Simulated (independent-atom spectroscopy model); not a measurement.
## Rb₂PtC₂: X-ray fluorescence

Material: Rb₂PtC₂, density 4.967 g/cm³ (from a cell in the Crystallography Open Database). Calculated with the Sherman equation for a thick sample under monochromatic light: primary fluorescence only, ideal detector. Only a fixed set of main lines is modelled (Kα, Kβ; from Sc Lℓ, Lη, Lα, Lβ1-4,6,15, Lγ1-3; from Gd Mα and Mβ, which are rough), and Siegbahn partners within 80 eV are merged at their weighted mean. Lines under 1 keV or 0.3 % are left out.

Conditions: 20.216 keV photons, incidence 90°, take-off 30° from the surface.

| energy (keV) | assignment | relative intensity | depth (μm) |
| --- | --- | --- | --- |
| 1.694 | Rb Lα1,2 | 0.37 | 0.82 |
| 2.050 | Pt Mα1,2 | 0.32 | 0.51 |
| 8.266 | Pt Lℓ | 1.3 | 6.1 |
| 9.362 | Pt Lα2 | 3.5 | 7.8 |
| 9.443 | Pt Lα1 | 31.0 | 8.0 |
| 9.975 | Pt Lη | 0.60 | 8.8 |
| 10.840 | Pt Lβ6 | 0.54 | 10 |
| 10.854 | Pt Lβ4 | 2.7 | 10 |
| 11.071 | Pt Lβ1 | 26.7 | 11 |
| 11.235 | Pt Lβ3 | 3.4 | 11 |
| 11.248 | Pt Lβ2,15 | 8.8 | 11 |
| 12.942 | Pt Lγ1 | 4.2 | 8.7 |
| 13.273 | Pt Lγ2 | 0.60 | 9.1 |
| 13.361 | Pt Lγ3 | 0.63 | 7.5 |
| 13.375 | Rb Kα1,2 | 100.0 | 7.5 |
| 14.958 | Rb Kβ1,3 | 17.5 | 8.5 |
| 15.185 | Rb Kβ2 | 2.1 | 8.7 |

The depth is the 1/e sampling depth of each line in this geometry.

No peak is listed for C: its lines are not excited, lie outside the range or fall under the cut.
